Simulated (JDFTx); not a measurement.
Input of a JDFTx 1.7.0 (patched build) run:

File bands.in:

```
lattice Face-Centered Cubic 10.3008971053
coords-type Lattice
ion P      0.7500000000     0.7500000000     0.7500000000 1
ion Al     0.0000000000     0.0000000000     0.0000000000 1

ion-species pseudo/P.upf
ion-species pseudo/Al.upf
elec-cutoff 22 176
elec-ex-corr gga-PBEsol
elec-smearing Fermi 0.0018374661
elec-n-bands 9
electronic-minimize nIterations 30 energyDiffThreshold 1e-06
davidson-band-ratio 1.3
forces-output-coords Cartesian
include path.kpoints
symmetries none
fix-electron-density run.$VAR

dump-name bands.$VAR
dump End Ecomponents EigStats BandEigs Kpoints Forces
```

path.kpoints

```
kpoint +0.0000000000 +0.0000000000 +0.0000000000 0.020000000000
kpoint +0.0714285714 +0.0000000000 +0.0714285714 0.020000000000
kpoint +0.1428571429 +0.0000000000 +0.1428571429 0.020000000000
kpoint +0.2142857143 +0.0000000000 +0.2142857143 0.020000000000
kpoint +0.2857142857 +0.0000000000 +0.2857142857 0.020000000000
kpoint +0.3571428571 +0.0000000000 +0.3571428571 0.020000000000
kpoint +0.4285714286 +0.0000000000 +0.4285714286 0.020000000000
kpoint +0.5000000000 +0.0000000000 +0.5000000000 0.020000000000
kpoint +0.5000000000 +0.0833333333 +0.5833333333 0.020000000000
kpoint +0.5000000000 +0.1666666667 +0.6666666667 0.020000000000
kpoint +0.5000000000 +0.2500000000 +0.7500000000 0.020000000000
kpoint +0.4375000000 +0.3125000000 +0.7500000000 0.020000000000
kpoint +0.3750000000 +0.3750000000 +0.7500000000 0.020000000000
kpoint +0.3281250000 +0.3281250000 +0.6562500000 0.020000000000
kpoint +0.2812500000 +0.2812500000 +0.5625000000 0.020000000000
kpoint +0.2343750000 +0.2343750000 +0.4687500000 0.020000000000
kpoint +0.1875000000 +0.1875000000 +0.3750000000 0.020000000000
kpoint +0.1406250000 +0.1406250000 +0.2812500000 0.020000000000
kpoint +0.0937500000 +0.0937500000 +0.1875000000 0.020000000000
kpoint +0.0468750000 +0.0468750000 +0.0937500000 0.020000000000
kpoint +0.0000000000 +0.0000000000 +0.0000000000 0.020000000000
kpoint +0.0833333333 +0.0833333333 +0.0833333333 0.020000000000
kpoint +0.1666666667 +0.1666666667 +0.1666666667 0.020000000000
kpoint +0.2500000000 +0.2500000000 +0.2500000000 0.020000000000
kpoint +0.3333333333 +0.3333333333 +0.3333333333 0.020000000000
kpoint +0.4166666667 +0.4166666667 +0.4166666667 0.020000000000
kpoint +0.5000000000 +0.5000000000 +0.5000000000 0.020000000000
kpoint +0.5250000000 +0.4500000000 +0.5250000000 0.020000000000
kpoint +0.5500000000 +0.4000000000 +0.5500000000 0.020000000000
kpoint +0.5750000000 +0.3500000000 +0.5750000000 0.020000000000
kpoint +0.6000000000 +0.3000000000 +0.6000000000 0.020000000000
kpoint +0.6250000000 +0.2500000000 +0.6250000000 0.020000000000
kpoint +0.5625000000 +0.2500000000 +0.6875000000 0.020000000000
kpoint +0.5000000000 +0.2500000000 +0.7500000000 0.020000000000
kpoint +0.5000000000 +0.2916666667 +0.7083333333 0.020000000000
kpoint +0.5000000000 +0.3333333333 +0.6666666667 0.020000000000
kpoint +0.5000000000 +0.3750000000 +0.6250000000 0.020000000000
kpoint +0.5000000000 +0.4166666667 +0.5833333333 0.020000000000
kpoint +0.5000000000 +0.4583333333 +0.5416666667 0.020000000000
kpoint +0.5000000000 +0.5000000000 +0.5000000000 0.020000000000
kpoint +0.4791666667 +0.4791666667 +0.5416666667 0.020000000000
kpoint +0.4583333333 +0.4583333333 +0.5833333333 0.020000000000
kpoint +0.4375000000 +0.4375000000 +0.6250000000 0.020000000000
kpoint +0.4166666667 +0.4166666667 +0.6666666667 0.020000000000
kpoint +0.3958333333 +0.3958333333 +0.7083333333 0.020000000000
kpoint +0.3750000000 +0.3750000000 +0.7500000000 0.020000000000
kpoint +0.6250000000 +0.2500000000 +0.6250000000 0.020000000000
kpoint +0.5833333333 +0.1666666667 +0.5833333333 0.020000000000
kpoint +0.5416666667 +0.0833333333 +0.5416666667 0.020000000000
kpoint +0.5000000000 +0.0000000000 +0.5000000000 0.020000000000
```

Potentials or basis: PseudoDojo-SR-PBEsol-0.4.1-standard.

Run with:

```bash
$ jdftx -c 1 -i bands.in -o bands.out
```

Estimate the band gap along the path.

1.43 eV, indirect (least direct gap 3.21 eV).

Levels at the corners of the path, in eV from the valence-band top:
```tsv
point	band 1	band 2	band 3	band 4	band 5	band 6
Γ	-11.56	0.00	0.00	0.00	3.21	4.51
X	-9.18	-5.36	-2.14	-2.14	1.43	2.37
W	-9.13	-4.95	-3.24	-2.88	4.22	5.91
K	-9.21	-5.07	-3.50	-1.76	2.31	5.04
Γ	-11.56	0.00	0.00	0.00	3.21	4.51
L	-9.85	-5.61	-0.77	-0.77	2.74	4.74
U	-9.21	-5.07	-3.50	-1.76	2.31	5.04
W	-9.13	-4.95	-3.24	-2.88	4.22	5.91
L	-9.85	-5.61	-0.77	-0.77	2.74	4.74
K	-9.21	-5.07	-3.50	-1.76	2.31	5.04
U	-9.21	-5.07	-3.50	-1.76	2.31	5.04
X	-9.18	-5.36	-2.14	-2.14	1.43	2.37
```

**Measured values to compare with.**

A printed reference work, data compilation reports, for a bulk crystal of AlP at 4.2 K: band gap 2.505 eV (indirect).

Against the measured gap of AlP, 2.505 eV (indirect; 4.2 K; a printed reference work, data compilation), the calculated 1.43 eV is off by -1.08 eV. The value is that of PBEsol, without temperature or zero-point motion. Semilocal functionals fall short of measured gaps as a rule.

The PBEsol band structure behind this (2 atoms in its input) needed 10 s of wall time on one thread of Arm Neoverse V1. The host was shared, so the time is rough.
